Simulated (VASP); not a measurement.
**CuAu3: single point with PBE**

The system is CuAu3.

```
Au Cu
1.0
     3.98000    0.00000    0.00000
     0.00000    3.98000    0.00000
     0.00000    0.00000    3.98000
Au Cu
3 1
Cartesian
  1.9900 1.9900 0.0000
  1.9900 0.0000 1.9900
  0.0000 1.9900 1.9900
  0.0000 0.0000 0.0000
```

```
Program             : VASP 6.6.1
Task                : single point
Functional          : PBE
Potentials or basis : VASP PAW PBE potentials, release 64 (Au, Cu)
Cutoff              : 520 eV
k mesh              : 7 × 7 × 7
Occupations         : fermi-dirac, width 0.05 eV
Spin                : no spin polarisation
```

```yaml
Pressure: 7.6 GPa
Band_gap_on_the_k_mesh: none (metal or under the smearing width)
```

Levels at points of the mesh, in eV from the Fermi level:
```tsv
k point	band 19	band 20	band 21	band 22	band 23	band 24	band 25	band 26
(0.00, 0.00, 0.00)	-1.42	-1.42	-1.42	1.08	1.08	1.08	6.02	6.02
```

Run time: 60 s on 1 thread of Intel(R) Xeon(R) Platinum 8488C (Sapphire Rapids), with other jobs on the host, peak memory 0.18 GiB.

Spin-orbit coupling is left out, which matters for the levels of Au.
